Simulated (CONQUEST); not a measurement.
MnAu:

```xyz
2
Lattice="3.2078 0.0000 0.0000 0.0000 3.2078 0.0000 0.0000 0.0000 3.2078" Properties=species:S:1:pos:R:3 pbc="T T T"
Au    0.0000    0.0000    0.0000
Mn    1.6039    1.6039    1.6039
```

The cell comes from a database or a generator and needn't be the stable form of this composition.

Base run:

- Program: CONQUEST 1.3
- Functional: PBE
- Potentials or basis: PseudoDojo NC PBE, DZP, grid cutoff 150 Ha
- k mesh: 8 × 8 × 8
- Occupations: fermi-dirac, width 0.05 eV
- Spin: collinear spin, ferromagnetic start
- Starting moments: [0.0, 4.0] μB

Its results: band gap on the k mesh none (metal or under the smearing width); pressure 2.3 GPa; net moment 4.13 μB per cell; site moments Au -0.14; Mn +4.27 μB.

Question: The run is repeated on the same cell with these changes: functional from PBE to PBEsol; potentials or basis from PseudoDojo NC PBE, DZP, grid cutoff 150 Ha to PseudoDojo NC PBEsol, DZP, grid cutoff 150 Ha. What comes out?

Answer: Band gap on the k mesh none (metal or under the smearing width); pressure -4.6 GPa; net moment 4.11 μB per cell; site moments Au -0.13; Mn +4.24 μB.

Caveats: moments can come out somewhat high in this basis; the basis of atomic orbitals isn't converged, which shifts pressures, moduli and gaps.

Wall time of the runs: PBEsol single point, 2.4 min on one thread of Intel Xeon 6975P-C (Granite Rapids); PBE single point, 2.8 min on one thread of AMD EPYC 9B14 (Zen 4). Launch command: `OMP_NUM_THREADS=1 Conquest`. Each time covers all that its run computed. The hosts were shared with other jobs, which can slow a run.
